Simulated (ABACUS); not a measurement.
Crystal: BaFeO3.

```
Ba Fe O
1.0
     4.02000    0.00000    0.00000
     0.00000    4.02000    0.00000
     0.00000    0.00000    4.02000
Ba Fe O
1 1 3
Direct
  0.00000 0.00000 0.00000
  0.50000 0.50000 0.50000
  0.50000 0.00000 0.50000
  0.00000 0.50000 0.50000
  0.50000 0.50000 0.00000
```

```yaml
Program: ABACUS 3.10.1
Task: single point
Functional: PBE
Potentials_or_basis: PseudoDojo NC SR 0.4.1 PBE standard
Cutoff: 1225 eV
Density_cutoff: 4898 eV
Basis: plane waves
k_mesh: 7 × 7 × 7
Occupations: fermi-dirac, width 0.05 eV
Spin: collinear spin, ferromagnetic start
Starting_moments: "[0.0, 3.0, 0.0, 0.0, 0.0] μB"
```

On this cell: pressure -5.4 GPa; largest force zero by symmetry; net moment 3.89 μB per cell; band gap on the k mesh none (metal or under the smearing width).

The same run follows on a disturbed copy (atoms moved at random, drawn with an rms of 0.05 Å):

```
CELL_PARAMETERS angstrom
4.02000 0.00000 0.00000
0.00000 4.02000 0.00000
0.00000 0.00000 4.02000
ATOMIC_POSITIONS crystal
Ba 0.99813 0.01616 0.99075
Fe 0.50052 0.50305 0.50818
O 0.51552 0.99378 0.51546
O 0.99902 0.49413 0.50012
O 0.50506 0.51190 0.98674
```

Q: What changes?

A: The energy (extrapolated to zero smearing) moves by +10.7 meV/atom; pressure -4.5 GPa; largest force 0.636 eV/Å; net moment 3.91 μB per cell; band gap on the k mesh none (metal or under the smearing width).

Forces on the atoms (eV/Å):
```
Ba   0.134 -0.319  0.292
Fe   0.118  0.275  0.181
O   -0.362  0.175 -0.493
O    0.256  0.111 -0.188
O   -0.146 -0.241  0.208
```

Stress tensor (GPa, compression positive):
```
-4.96 -0.05  0.10
-0.05 -4.70 -0.39
 0.10 -0.39 -3.99
```

Caveats: this release of the barium file is off; a cell with one magnetic atom can't hold antiferromagnetic order, which such compounds often take; semilocal functionals often make such compounds metallic where correlation or magnetic order opens a gap, which also shifts bond lengths.

Cost: of two timed runs behind this (PBE single point; inputs of 5 atoms), the shorter needed 59 s of wall time and the longer 6.3 min, on 4 MPI ranks of AMD EPYC 7R43 (Zen 3). Launch command: `OMP_NUM_THREADS=1 mpirun -np 4 abacus > log`. The hosts were shared with other jobs.
